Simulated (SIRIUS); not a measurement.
SiRu:

```
Ru Si
1.0
     2.91612    0.00000    0.00000
     0.00000    2.91612    0.00000
     0.00000    0.00000    2.91612
Ru Si
1 1
Direct
  0.00000 0.00000 0.00000
  0.50000 0.50000 0.50000
```

The cell comes from a database or a generator and needn't be the stable form of this composition.

```yaml
Program: SIRIUS 7.12.0
Task: single point
Functional: PBEsol
Potentials_or_basis: PseudoDojo 0.4.1 PBEsol standard (scalar relativistic)
Cutoff: 1152 eV
Density_cutoff: 4606 eV
k_mesh: 9 × 9 × 9
Occupations: fermi-dirac, width 0.05 eV
Spin: no spin polarisation
```

On this cell: pressure -1.3 GPa; largest force zero by symmetry; band gap on the k mesh none (metal or under the smearing width).

The same run follows on a disturbed copy (atoms moved at random, drawn with an rms of 0.05 Å):

```
Ru Si
1.0
     2.91612    0.00000    0.00000
     0.00000    2.91612    0.00000
     0.00000    0.00000    2.91612
Ru Si
1 1
Direct
  0.99324 0.98727 0.99249
  0.49619 0.51272 0.50974
```

Q: What changes?

A: The energy (extrapolated to zero smearing) moves by +10.1 meV/atom; pressure -0.5 GPa; largest force 0.448 eV/Å; band gap on the k mesh none (metal or under the smearing width).

Forces in eV/Å, atoms in the order of the input:
```
Ru   0.043  0.368  0.251
Si  -0.043 -0.368 -0.251
```

Stress tensor (GPa, compression positive):
```
-0.46  0.17  0.11
 0.17 -0.63  0.98
 0.11  0.98 -0.53
```

Time and hardware: of two timed runs behind this (PBEsol single point; inputs of 2 atoms), the shorter took 28 s of wall time and the longer 4.5 min, on one thread of Intel Xeon Platinum 8259CL (Skylake/Cascade Lake). The hosts were shared, so the times are rough.
